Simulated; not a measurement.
## How NbP2 stores the work of compression

Computed with DFT PBEsol, scalar-relativistic, plane waves, PAW. Run with 420 eV cutoff, 12×12×6 k-mesh, Gaussian smearing of 0.10 eV, no spin polarisation.

The relaxed crystal:

```
Nb P
1.0
     4.40904   -1.62019    0.00910
     4.40904    1.62019    0.00910
    -3.63971    0.00000    6.55182
Nb P
2 4
Direct
  0.84074 0.84074 0.79995
  0.15926 0.15926 0.20005
  0.59721 0.59721 0.89865
  0.40279 0.40279 0.10135
  0.13438 0.13438 0.52592
  0.86562 0.86562 0.47408
```

Cell and atoms were relaxed at each target pressure within the start's symmetry (C2/m), at zero temperature; other phases can be more stable under pressure. H = E + PV with P the target; E is the free energy at the smearing used, whose derivative the pressure is, per atom and counted from zero pressure.

| P (GPa) | V (Å³/atom) | E − E0 (meV) | H − H0 (meV) |
| --- | --- | --- | --- |
| 0 | 15.619 | 0.0 | 0.0 |
| 2 | 15.434 | 1.1 | 193.8 |
| 5 | 15.175 | 6.8 | 480.3 |
| 10 | 14.790 | 24.7 | 947.8 |
| 20 | 14.137 | 85.1 | 1849.8 |
| 40 | 13.131 | 270.1 | 3548.4 |

Question: Thermodynamics gives dH/dP = V along a relaxed path. Integrate V over P by the trapezoid rule and compare with the computed enthalpies.

Answer: With 1 eV/Å³ = 160.22 GPa, each step adds the mean volume times ΔP / 160.22:
```
P (GPa)  ∫V dP (meV) H − H0 (meV) difference (meV)
      2        193.8         193.8               0.0
      5        480.4         480.3               0.1
     10        948.0         947.8               0.2
     20       1850.7        1849.8               0.9
     40       3552.7        3548.4               4.2
```

V(P) curves upward, so the trapezoid rule runs high; integrating a smooth curve through the same points puts that excess at about 4.1 meV at 40 GPa, against the 4.2 meV found.

Question: At 40 GPa, how much of the enthalpy change is stored energy and how much is the PV term?

Answer: E rises by 270 meV/atom and PV is 40 × 13.131 / 160.22 = 3278 meV/atom, so PV makes 92 % of ΔH. So between rival structures at high pressure a small difference in volume can outweigh the difference in energy: 1 % of this volume is worth 32.8 meV/atom at this pressure.

Question: What bulk modulus do the lowest pressures give?

Answer: From the pressures that the runs reached, -2.03 GPa (15.817 Å³) and 2.00 GPa (15.434 Å³), B = −ΔP/Δln V = 4.03 / 0.0245 = 164 GPa, a mean over that range.

Cost: 7 of the runs behind this (inputs of 6 atoms) took 48 to 90 s of wall time each (median 67 s), on one thread of AMD EPYC 9R45 (Zen 5). Of these: PBEsol cell relaxation, 90 s. Launch command: `dft run input.yaml --threads 1 --pin off --max-ram 2560MiB --backend cpu --events-out ev --progress --plain --runs-dir out`. The hosts were shared, and the program was a development build.
